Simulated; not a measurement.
Wanted: the native input for a run.

```
Task                  : relaxation of cell and atoms
Functional            : PBEsol
Potentials or basis   : built-in PAW
Cutoff                : 420 eV (not typed: the program's choice for these potentials)
k mesh                : 7 × 7 × 4
Occupations           : fermi-dirac, width 0.05 eV
Spin                  : collinear spin, ferromagnetic start
Starting moments      : [1.0, 0.0, 0.0, 4.0, 4.0] μB
Target pressure       : 20 GPa
Target pressure (GPa) : 20
```

Crystal: YbMn2Sb2.

```
Yb Sb Mn
1.0
     4.52200    0.00000    0.00000
    -2.26100    3.91617    0.00000
     0.00000    0.00000    7.43900
Yb Sb Mn
1 2 2
Direct
  0.00000 0.00000 0.00000
  0.66667 0.33333 0.74000
  0.33333 0.66667 0.26000
  0.66667 0.33333 0.38000
  0.33333 0.66667 0.62000
```

One way to write it, as run:

input.yaml

```yaml
crystal:
  lattice:
    - [4.522, 0.0, 0.0]
    - [-2.261, 3.9161668759, 0.0]
    - [0.0, 0.0, 7.439]
  atoms:
    - { symbol: Yb, position: [0.0, 0.0, 0.0], spin: 1.0 }
    - { symbol: Sb, position: [0.6666666667, 0.3333333333, 0.74] }
    - { symbol: Sb, position: [0.3333333333, 0.6666666667, 0.26] }
    - { symbol: Mn, position: [0.6666666667, 0.3333333333, 0.38], spin: 4.0 }
    - { symbol: Mn, position: [0.3333333333, 0.6666666667, 0.62], spin: 4.0 }
hamiltonian:
  xc: pbesol
  pseudopotentials: { kind: paw }
magnetization:
  spin_polarized: true
kpoints:
  mp_grid: { grid: [7, 7, 4] }
scf:
  occupations: { method: fermi_dirac, width: 0.05 }
output:
  forces: true
  stress: true
  eigenvalues: true
relax:
  f_tol: 0.01
  max_steps: 40
  cell: { stress_tol: 0.05, p_target: 20.0 }
```

Potentials or basis: built-in PAW.

Launch:

```sh
$ dft run input.yaml --threads 2 --pin off --max-ram 5632MiB --backend cpu --events-out ev --progress --plain --runs-dir out
```

It gave:

The relaxed volume is 17.87 Å³/atom. The relaxed cell is a = 3.826 Å, b = 3.826 Å, c = 7.047 Å, α = 90.00°, β = 90.00°, γ = 120.00°, the space group after relaxing (to 0.05 Å) is P-3m1 (No. 164) and the energy change on relaxing (the enthalpy is what falls) is +122.7 meV/atom. The ionic steps are 9. The pressure after relaxing is 20.0 GPa. The largest force after relaxing is 0.007 eV/Å. The band gap on the k mesh is none (metal or under the smearing width), the net moment is 3.86 μB per cell and the absolute moment is 4.58 μB per cell. The site moments are Yb -0.12; Sb -0.05; Mn +1.97 μB.

Caveat: the volume moved by over 15 %; the plane-wave basis is chosen anew once the cell has moved, so the energies of steps on either side of that aren't comparable; spin-orbit coupling is left out, which moves the levels of the heavy elements; without U or exact exchange the f levels are misplaced, which can shift volumes; only a ferromagnetic start was run, and an antiferromagnetic order may lie lower in energy; the PAW data sets come from PBE, with cores solved anew for the run's functional, which leaves a small shift of forces and pressure; the starting moments weren't kept.

Run time: 4 min on 2 threads of Arm Neoverse V1 (shared host), peak memory 0.68 GiB.
